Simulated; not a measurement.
**Two self-consistent states of NiF2**

An SCF can end in more than one state. Here NiF2, a crystal from a database, its volume scaled a little, is run from each state found earlier: which lies lowest, and what else changes?

Computed, not measured: unnamed code, DFT, r2SCAN, plane waves, PAW.

### Step 1. The structure

It takes space group P4_2/mnm (No. 136, tetragonal). The conventional cell has a = 4.631 Å, b = 4.631 Å, c = 3.070 Å, α = 90.00°, β = 90.00°, γ = 90.00°. Around Ni (site symmetry mmm) lie 6 F at 1.98 to 2.01 Å. Around F (site symmetry m2m) lie 3 Ni at 1.98 to 2.01 Å.

The coordinates stand in the input below.

The states: A, Ni1 up, Ni2 down, Ni3 up, Ni4 down (collinear spin); B, Ni1 down, Ni2 down, Ni3 up, Ni4 up (collinear spin). Each run reads its own saved solution as saved_state.

### Step 2. Run from state A

Contents of input.yaml:

```yaml
crystal:
  lattice:
    - [4.63054984, 0.0, 3.07030566]
    - [0.0, 4.63054984, 0.0]
    - [4.63054984, 0.0, -3.07030566]
  atoms:
    - { symbol: Ni, position: [0.0, 0.0, 0.0], spin: 2.0 }
    - { symbol: Ni, position: [0.5, 0.0, 0.5], spin: -2.0 }
    - { symbol: Ni, position: [0.0, 0.5, 0.5], spin: 2.0 }
    - { symbol: Ni, position: [0.5, 0.5, 0.0], spin: -2.0 }
    - { symbol: F, position: [0.151, 0.302, 0.151] }
    - { symbol: F, position: [0.651, 0.302, 0.651] }
    - { symbol: F, position: [0.349, 0.802, 0.849] }
    - { symbol: F, position: [0.849, 0.802, 0.349] }
    - { symbol: F, position: [0.349, 0.698, 0.349] }
    - { symbol: F, position: [0.849, 0.698, 0.849] }
    - { symbol: F, position: [0.151, 0.198, 0.651] }
    - { symbol: F, position: [0.651, 0.198, 0.151] }
kpoints:
  mp_grid: { grid: [4, 4, 4], shift: [0, 0, 0] }
magnetization:
  spin_polarized: true
scf:
  occupations: { method: cold, width: 0.0406 }
  lower_state_search: "off"
  max_iter: 200
hamiltonian:
  pseudopotentials: { kind: paw }
  xc: r2scan
basis:
  ecutwfc: 500
  fft_grid_basis: typed
output:
  forces: true
  stress: true
  eigenvalues: true
  bader: true
  populations: true
  elf: true
  write_potential: true
  volumetric_format: npy
  dos:
    e_range: [-12, 8]
    de: 0.05
    projected: { site_lists: { F: [F], Ni: [Ni] } }
checkpoint:
  read: saved_state
```

Standard output:

```text
Warning: RAYON_NUM_THREADS=2 ignored (pool sized by the plan → 2); use --threads N
Engine: dft, aarch64-unknown-linux-gnu
Pseudopotentials: kind: paw
Pseudopotential: Ni, paw, valence charge 18, recommended cutoff 500 eV (meta_gga), Ni.paw
Pseudopotential: F, paw, valence charge 7, recommended cutoff 500 eV (meta_gga), F.paw
Functional definition: r2SCAN
  parameter k0 = 0.174
  parameter k1 = 0.065
  parameter a1 = 4.9479
  exchange = r2scan_x(k0 = k0, k1 = k1, a1 = a1)
  correlation = r2scan_c
Crystal: 12 atoms, lattice volume = 131.667 Å³
Basis set: ecut = 500 eV, 3343 PW (Γ), exchange–correlation on 180×144×180 points (64 copies of the dense FFT grid, shifted against one another)
Bands: 82, of which v1, the nominal top of the filled ones, is band 64 counted from 1 (63 counted from 0)
Symmetry: 4 space group operations
Space group: P21/c (ITA 14), of the structure as read, at distance tolerance 5.1e-5 Å
Magnetic group: BNS 14.80 (UNI 87), of the structure as read, at distance tolerance 5.1e-5 Å
k-points: 30 of 64
Non-local potential: Ni, projectors of the file, l = 0: 3, l = 1: 2, l = 2: 3, l = 3: 1
Non-local potential: F, projectors of the file, l = 0: 2, l = 1: 2, l = 2: 1
PAW form: soft (Blöchl's): semilocal exchange-correlation on the pseudo side does not see the compensation charge
PAW frozen core: Ni, regenerated for the run's functional (the file was generated under x = pbe(κ = 0.804, μ = 0.2195149727645171), c = pbe(β = 0.06672455060314922))
PAW frozen core: F, regenerated for the run's functional (the file was generated under x = pbe(κ = 0.804, μ = 0.2195149727645171), c = pbe(β = 0.06672455060314922))
PAW one-centre angular grid: Ni, 590 points (default); XC on 160 Gauss nodes
PAW one-centre angular grid: F, 302 points (default); XC on 160 Gauss nodes
Initial density: read from a saved state, or passed on in memory by an earlier SCF of this step, an earlier step, the calling program or the single point that the run made first
Starting moments: Σ|m| = 8 μB on 4 of 12 sites; this step starts from the density that it was given
Initial wavefunctions: pseudopotential atomic-orbital guess
Functional: x = r2scan, c = r2scan; τ floored in thin density (d = 2e-4 eV/Å³)
the translation (0.5, 0, 0.5) carries every atom to within crystal.symmetry.tolerance of an atom of its element with the starting moment reversed, but both spin channels are solved: the run starts from a saved state that isn't shown to keep it, or this solve from the single point that its walk made first
iter 1 solved again at ethr=1.13e-4 eV; its pass at ethr=3.10e-3 eV (dr2=1.44e-1 eV) is discarded
SCF iter   1: F=—  HF=-29858.485204 eV  |F-HF|=—  |Δ(HF+E_count)|=         —  Δρ=3.08e-2 (↑3.08e-2 ↓3.08e-2)  dr2=1.46e-1  dr2_τ=5.41e-2  dr2_m=5.67e-1  M=0.000 μB ∫|m|=7.711 μB  β_m=0.30  ethr=1.13e-4  ⟨swp⟩=2.2  Hψ=25519  notcnv=0
preconditioner: auto → Resta (q_TF=auto, 2.715 Å⁻¹)  ε∞=4.6  [insulator: Δε(μ)=2.907 eV  Ē_g=16.653 eV  σ=0.041 eV  W_gap=1.00  n_scr=46 (ndim 8)  ℏωp=31.7 eV  f_vac=0.155  D(μ)=0.00/eV (n_scr^D=0)  ε∞_Penn≈4.6]
spin=Collinear: Resta preconditioning applied to the charge; magnetization (m = ρ↑ − ρ↓) channel mixes plain (no charge-response kernel on spin).
SCF iter   2: F=—  HF=-29863.389618 eV  |F-HF|=—  |Δ(HF+E_count)|=    4.90e0  S|Δr|=    0.00e0  Δρ=2.18e-2 (↑2.18e-2 ↓2.18e-2)  dr2=8.57e-2  dr2_τ=4.38e1  dr2_m=2.79e-1  M=0.000 μB ∫|m|=7.684 μB  β_m=0.30  ethr=1.13e-4  ⟨swp⟩=3.5  Hψ=11155  notcnv=0  defer=8  κ⁻¹=1.0e0(r=1)
SCF iter   3: F=—  HF=-29861.895759 eV  |F-HF|=—  |Δ(HF+E_count)|=    1.49e0  S|Δr|=    0.00e0  Δρ=1.34e-2 (↑1.34e-2 ↓1.34e-2)  dr2=2.93e-2  dr2_τ=4.66e-2  dr2_m=1.43e-1  M=0.000 μB ∫|m|=7.704 μB  β_m=1.00  ethr=6.70e-5  ⟨swp⟩=3.9  Hψ=10597  notcnv=0  defer=36  κ⁻¹=3.1e-1(r=2)
SCF iter   4: F=—  HF=-29863.013539 eV  |F-HF|=—  |Δ(HF+E_count)|=    1.12e0  S|Δr|=    0.00e0  Δρ=2.09e-3 (↑2.09e-3 ↓2.08e-3)  dr2=1.02e-2  dr2_τ=3.16e-4  dr2_m=2.33e-4  M=0.000 μB ∫|m|=7.711 μB  β_m=1.00  ethr=2.29e-5  ⟨swp⟩=3.0  Hψ=10632  notcnv=0  defer=116  κ⁻¹=1.5e-2(r=3)
SCF iter   5: F=—  HF=-29863.015322 eV  |F-HF|=—  |Δ(HF+E_count)|=   1.78e-3  S|Δr|=    0.00e0  Δρ=1.02e-3 (↑1.02e-3 ↓1.02e-3)  dr2=3.38e-3  dr2_τ=6.74e-5  dr2_m=2.81e-5  M=0.000 μB ∫|m|=7.712 μB  β_m=1.00  ethr=7.97e-6  ⟨swp⟩=3.0  Hψ=9432  notcnv=0  defer=116  κ⁻¹=1.5e-3(r=4)
SCF iter   6: F=—  HF=-29863.015004 eV  |F-HF|=—  |Δ(HF+E_count)|=   3.18e-4  S|Δr|=    0.00e0  Δρ=4.19e-4 (↑4.19e-4 ↓4.19e-4)  dr2=6.02e-4  dr2_τ=2.28e-5  dr2_m=1.47e-6  M=0.000 μB ∫|m|=7.712 μB  β_m=0.30  ethr=2.64e-6  ⟨swp⟩=2.4  Hψ=7826  notcnv=0  defer=116
Mixer restart at iter 6: flushing history
spin-set hold released at iteration 6 (site moments contracting): the magnetisation degrees of freedom join the quasi-Newton model from the next iteration; the mixer history was flushed
SCF iter   7: F=—  HF=-29863.015088 eV  |F-HF|=—  |Δ(HF+E_count)|=   8.44e-5  S|Δr|=    0.00e0  Δρ=3.10e-4 (↑3.10e-4 ↓3.10e-4)  dr2=3.07e-4  dr2_τ=8.71e-6  dr2_m=4.10e-7  M=0.000 μB ∫|m|=7.711 μB  β_m=0.30  ethr=4.70e-7  ⟨swp⟩=1.0  Hψ=4784  notcnv=0  defer=116  κ⁻¹=1.0e0(r=1)
SCF iter   8: F=—  HF=-29863.015165 eV  |F-HF|=—  |Δ(HF+E_count)|=   7.67e-5  S|Δr|=    0.00e0  Δρ=1.39e-4 (↑1.39e-4 ↓1.39e-4)  dr2=4.56e-5  dr2_τ=2.12e-6  dr2_m=1.78e-7  M=0.000 μB ∫|m|=7.711 μB  β_m=0.30  ethr=2.40e-7  ⟨swp⟩=2.8  Hψ=7900  notcnv=0  defer=116  κ⁻¹=3.3e-2(r=2)
SCF iter   9: F=—  HF=-29863.015115 eV  |F-HF|=—  |Δ(HF+E_count)|=   5.05e-5  S|Δr|=    0.00e0  Δρ=4.70e-5 (↑4.70e-5 ↓4.70e-5)  dr2=5.70e-6  dr2_τ=2.43e-7  dr2_m=5.40e-8  M=0.000 μB ∫|m|=7.711 μB  β_m=0.30  ethr=3.56e-8  ⟨swp⟩=1.2  Hψ=5334  notcnv=0  defer=116  κ⁻¹=9.5e-3(r=3)
SCF iter  10: F=—  HF=-29863.015117 eV  |F-HF|=—  |Δ(HF+E_count)|=   2.36e-6  S|Δr|=    0.00e0  Δρ=2.48e-5 (↑2.48e-5 ↓2.44e-5)  dr2=1.34e-6  dr2_τ=4.23e-8  dr2_m=3.55e-8  M=0.000 μB ∫|m|=7.711 μB  β_m=0.30  ethr=4.45e-9  ⟨swp⟩=2.0  Hψ=8153  notcnv=0  defer=116  κ⁻¹=1.3e-3(r=4)
SCF iter  11: F=—  HF=-29863.015119 eV  |F-HF|=—  |Δ(HF+E_count)|=   1.63e-6  S|Δr|=    0.00e0  Δρ=9.20e-6 (↑9.20e-6 ↓9.20e-6)  dr2=1.56e-7  dr2_τ=6.27e-9  dr2_m=1.16e-8  M=0.000 μB ∫|m|=7.711 μB  β_m=0.30  ethr=1.05e-9  ⟨swp⟩=2.0  Hψ=7917  notcnv=0  defer=116  κ⁻¹=9.4e-5(r=5)
SCF iter  12: F=-29863.015119 eV  HF=-29863.015119 eV  |F-HF|=4.43e-8  |Δ(HF+E_count)|=   6.81e-8  S|Δr|=    0.00e0  Δρ=3.57e-6 (↑3.46e-6 ↓3.57e-6)  dr2=1.45e-8  dr2_τ=7.89e-10  dr2_m=3.89e-9  M=0.000 μB ∫|m|=7.711 μB  ethr=7.81e-11  ⟨swp⟩=8.7  Hψ=28472  notcnv=0
SCF 1 converged in 12 iterations: F = -29863.015119 eV  dr2 = 1.45e-8
this state was not tested for a lower state beside it, because cold or Methfessel-Paxton smearing, or corrected tetrahedra, fill the levels in a way that the test cannot read (fill_not_monotonic; see scf.lower_state_search)
SCF converged after 12 iterations
Magnetization: 0.0000 μB (64.0000 up, 64.0000 down)
Absolute magnetization: 7.7155 μB (∫|ρ↑−ρ↓|, with the PAW one-centre terms)
Spin contamination: 3.9475 ħ² per cell (⟨S²⟩ above its minimum at these occupations)
Per-site moments (μB) at R_I (Å): [(1.7122811200988544, 0.8157901489079572), (-1.7122812567341594, 0.8157901489079573), (1.7122811200988552, 0.8157901489079573), (-1.7122812567341588, 0.8157901489079573), (0.03239874375564912, 0.8157901489079572), (-0.032398745022349226, 0.8157901489079574), (-0.032398745022348976, 0.8157901489079573), (0.032398743755649044, 0.8157901489079573), (-0.03239874502234909, 0.8157901489079573), (0.03239874375564913, 0.8157901489079575), (0.0323987437556493, 0.8157901489079573), (-0.032398745022348865, 0.8157901489079573)]
Free energy (F): -29863.015119 eV
Harris-Foulkes:  -29863.015119 eV  (|F-HF|=4.43e-8)
Internal energy: -29863.015119 eV  (E = F + TS)
E sigma→0 (E₀):  -29863.015119 eV
Fermi energy:    8.059531 eV
Step filling:    the computed levels leave a gap of 2.9084 eV = 71.6 smearing widths at the electron count; against every level under it full and every level over it empty, smearing changes F+E_penalty+E_count by +0.00e0 meV and its σ→0 estimate by +0.00e0 meV
--- Per-component energies (eV) ---
  E_band       = -2235.572207
  E_kinetic    = 2756.101253
  E_local      = -22517.017128  (includes V_loc(G=0)·N_el)
  E_nonlocal   = 3185.231834
  E_hartree    = 9216.565420
  E_xc         = -934.497032
  E_vxc        = -1370.396189  (∫ρ·V_xc dr)
  E_paw        = -8220.351173  (= ΣΔE_a)
  E_vpaw       = -2820.238070  (= ΣTr[D̂ρ^β])
  E_aug_tail   = 0.010147  (compensation charges beyond the density's cutoff)
  E_vtau       = 97.608094  (kinetic-family band-sum trace: ∫τ·v_τ [+ j·A + Jᵃ·Aᵃ] dr)
  E_ewald      = -13347.607034
  E_core_change = -1.451407  (= ΣΔE_core)
  E_smearing   = -0.000000  (= −TS)
  E_closure    = -0.000000  (closes the sum)
  Σ components = -29863.015119   (vs F -29863.015119, Δ=0.00e0)
--- Forces (eV/Å), atoms counted from 1 ---
  atom   1  Ni     0.00000000     0.00000000     0.00000000
  atom   2  Ni     0.00000000     0.00000000     0.00000000
  atom   3  Ni     0.00000000     0.00000000     0.00000000
  atom   4  Ni     0.00000000     0.00000000     0.00000000
  atom   5  F      0.08515610     0.08606029     0.03421093
  atom   6  F      0.08515198     0.08609188     0.03422466
  atom   7  F     -0.08515198     0.08609188    -0.03422466
  atom   8  F     -0.08515610     0.08606029    -0.03421093
  atom   9  F     -0.08515198    -0.08609188    -0.03422466
  atom  10  F     -0.08515610    -0.08606029    -0.03421093
  atom  11  F      0.08515610    -0.08606029     0.03421093
  atom  12  F      0.08515198    -0.08609188     0.03422466
  max |Σ_I F_I| component: 1.39e-17 eV/Å
--- Stress (GPa, compression-positive) ---
        0.790411       0.000000       0.162155
        0.000000       0.790362       0.000000
        0.163140       0.000000       0.468965
  P = ⅓ Tr σ = 0.6832 GPa (6.832 kbar)
--- Band table (eV; the first three rows and the last of 60) ---
  k-point 0 ↑: bands = ["-101.3466", "-101.3466", "-98.0424", "-98.0423", "-60.3183", "-60.3179", "-60.2146", "-60.2145", "-60.1997", "-60.1997", "-57.1235", "-57.1231", "-57.1042", "-57.1040", "-57.0746", "-57.0745", "-18.2242", "-17.5817", "-17.5815", "-17.4872", "-17.4634", "-17.4181", "-17.4179", "-17.3811", "-0.9876", "0.0011", "0.0369", "0.0838", "0.6381", "0.6426", "0.7554", "0.7796", "0.8869", "1.4100", "1.4789", "1.5209", "1.5339", "1.5712", "1.6217", "1.7088", "2.3999", "2.4272", "2.8957", "3.0337", "3.0344", "3.3312", "3.3334", "3.6867", "4.4106", "4.6988", "4.7957", "4.8844", "5.0069", "5.1165", "5.2732", "5.3172", "5.6418", "5.6833", "5.8889", "5.9031", "6.2144", "6.2745", "6.5193", "6.5766", "9.5215", "9.7961", "10.0689", "10.4651", "10.7935", "16.5952", "16.5974", "17.0377", "17.1086", "17.2119", "17.2122", "17.9340", "19.8371", "20.7219", "21.2221", "21.2400", "21.6418", "21.6650"]
  k-point 1 ↑: bands = ["-101.3466", "-101.3466", "-98.0424", "-98.0423", "-60.3183", "-60.3180", "-60.2146", "-60.2145", "-60.1998", "-60.1997", "-57.1234", "-57.1232", "-57.1042", "-57.1040", "-57.0746", "-57.0745", "-18.1461", "-17.7155", "-17.5806", "-17.5015", "-17.4375", "-17.4087", "-17.4068", "-17.3667", "-0.7919", "0.0414", "0.1317", "0.3554", "0.5180", "0.5188", "0.7294", "0.8916", "0.9299", "1.2756", "1.3794", "1.4073", "1.4371", "1.6494", "1.7852", "1.8427", "2.3347", "2.4109", "2.5240", "2.8780", "3.0934", "3.0972", "3.1549", "3.5827", "4.6907", "4.8535", "4.9606", "4.9704", "5.0423", "5.0992", "5.2500", "5.2707", "5.5550", "5.6190", "5.9539", "6.0074", "6.2210", "6.2414", "6.4090", "6.4473", "9.5849", "9.7867", "10.0205", "10.2894", "11.4946", "15.1559", "16.5996", "16.7036", "17.1556", "18.0713", "18.1493", "18.9689", "20.1097", "20.4370", "20.4458", "20.6723", "21.2980", "21.3268"]
  k-point 2 ↑: bands = ["-101.3466", "-101.3466", "-98.0423", "-98.0423", "-60.3181", "-60.3181", "-60.2146", "-60.2146", "-60.1998", "-60.1998", "-57.1233", "-57.1233", "-57.1041", "-57.1041", "-57.0746", "-57.0746", "-17.9465", "-17.9465", "-17.5543", "-17.5543", "-17.4069", "-17.4069", "-17.3783", "-17.3783", "-0.3183", "-0.3183", "0.3245", "0.3245", "0.6066", "0.6066", "0.9077", "0.9077", "1.1145", "1.1145", "1.3147", "1.3147", "1.5555", "1.5555", "1.8156", "1.8156", "1.9682", "1.9682", "2.7844", "2.7844", "2.9035", "2.9035", "3.3439", "3.3439", "5.0321", "5.0321", "5.0735", "5.0735", "5.1729", "5.1729", "5.2374", "5.2374", "5.3235", "5.3235", "6.0828", "6.0828", "6.2538", "6.2538", "6.2636", "6.2636", "9.7399", "9.7399", "10.0167", "10.0167", "13.1652", "13.1652", "16.5993", "16.5993", "18.4768", "18.4768", "18.6102", "18.6102", "20.2773", "20.2773", "20.4483", "20.4483", "21.4151", "21.4151"]
  k-point 29 ↓: bands = ["-101.3466", "-101.3466", "-98.0423", "-98.0423", "-60.3181", "-60.3181", "-60.2146", "-60.2146", "-60.1997", "-60.1997", "-57.1233", "-57.1233", "-57.1041", "-57.1041", "-57.0746", "-57.0746", "-17.7878", "-17.7878", "-17.5853", "-17.5853", "-17.4619", "-17.4619", "-17.4601", "-17.4601", "-0.4501", "-0.4501", "0.0423", "0.0423", "0.6412", "0.6412", "0.7831", "0.7831", "1.4209", "1.4209", "1.5358", "1.5358", "1.6112", "1.6112", "2.3164", "2.3164", "2.3898", "2.3898", "2.5280", "2.5280", "2.6704", "2.6704", "3.0365", "3.0365", "4.5376", "4.5376", "4.8786", "4.8786", "5.0981", "5.0981", "5.3436", "5.3436", "5.6547", "5.6547", "6.0466", "6.0466", "6.1897", "6.1897", "6.3817", "6.3817", "9.6023", "9.6023", "10.1153", "10.1153", "14.9533", "14.9533", "15.7597", "15.7597", "17.1305", "17.1305", "17.2109", "17.2109", "21.2219", "21.2219", "21.6615", "21.6615", "21.6963", "21.6963"]
--- Löwdin populations: 12 sites ---
  site symbol       q [e]    m [muB]
     0     Ni     16.6200     1.7281
     1     Ni     16.6200    -1.7281
     2     Ni     16.6200     1.7281
     3     Ni     16.6200    -1.7281
     4      F      7.6451     0.0406
     5      F      7.6451    -0.0406
     6      F      7.6451    -0.0406
     7      F      7.6451     0.0406
     8      F      7.6451    -0.0406
     9      F      7.6451     0.0406
    10      F      7.6451     0.0406
    11      F      7.6451    -0.0406
  spilling = 0.002807 (of n_electrons = 128.000000)
--- Bader charges: 12 sites ---
  site symbol  charge [e]  shift [e]    m [muB]
     0     Ni      1.4836     0.0067     1.7614
     1     Ni      1.4837     0.0067    -1.7614
     2     Ni      1.4837     0.0067     1.7614
     3     Ni      1.4837     0.0067    -1.7614
     4      F     -0.7418     0.0033     0.0331
     5      F     -0.7418     0.0033    -0.0331
     6      F     -0.7418     0.0033    -0.0331
     7      F     -0.7418     0.0033     0.0331
     8      F     -0.7418     0.0033    -0.0331
     9      F     -0.7418     0.0033     0.0331
    10      F     -0.7418     0.0033     0.0331
    11      F     -0.7418     0.0033    -0.0331
  estimated error of the sums over rays = 2.2e-4 e
```

Wall time 1.9 min (2 threads of an Arm CPU, shared host); peak memory 1.1 GiB.

### Step 3. What state A looks like

States per cell by energy window, from dos.tsv and pdos.tsv (tetrahedra; eV from the Fermi level):

```
from    to  total    up  down    F p   Ni d
-9.0  -8.0   4.96  2.48  2.48   3.93   0.58
-8.0  -7.0  11.41  5.71  5.71   8.82   2.21
-7.0  -6.0  15.58  7.79  7.79  13.51   1.77
-6.0  -5.0  11.56  5.79  5.79  10.36   1.12
-5.0  -4.0   4.46  2.24  2.24   4.30   0.14
-4.0  -3.0   6.82  3.41  3.41   0.80   5.93
-3.0  -2.0  15.69  7.84  7.84   2.68  12.88
-2.0  -1.0   9.50  4.73  4.73   1.29   8.14
-1.0   0.0   0.00  0.00  0.00   0.00   0.00
 0.0   1.0   0.00  0.00  0.00   0.00   0.00
 1.0   2.0   5.95  2.98  2.98   0.59   5.20
 2.0   3.0   2.04  1.02  1.02   0.30   1.69
 3.0   4.0   0.23  0.12  0.12   0.01   0.00
 4.0   5.0   0.66  0.33  0.33   0.06   0.01
```

On the mesh the valence top lies at -1.48 eV and the conduction bottom at 1.43 eV on this scale.

Gathered by element (positive charge: electrons given up): Löwdin charges also hold the electrons that the projection spills.

```
element  atoms  Bader charge (e)  Bader volume (Å³)  Löwdin charge (e)  Bader moment, size (μB)
     Ni      4             +1.48                8.7              +1.38                     1.76
      F      8             -0.74               12.1              -0.65                     0.03
```

Löwdin charges rest on a small set of atomic orbitals that misses 0.3 % of the electrons, so they need not add up to the cell's charge and can differ from Bader's even in sign.

The main site moments: Ni1 up, Ni2 down, Ni3 up, Ni4 down.

[end of part 1 of 2]
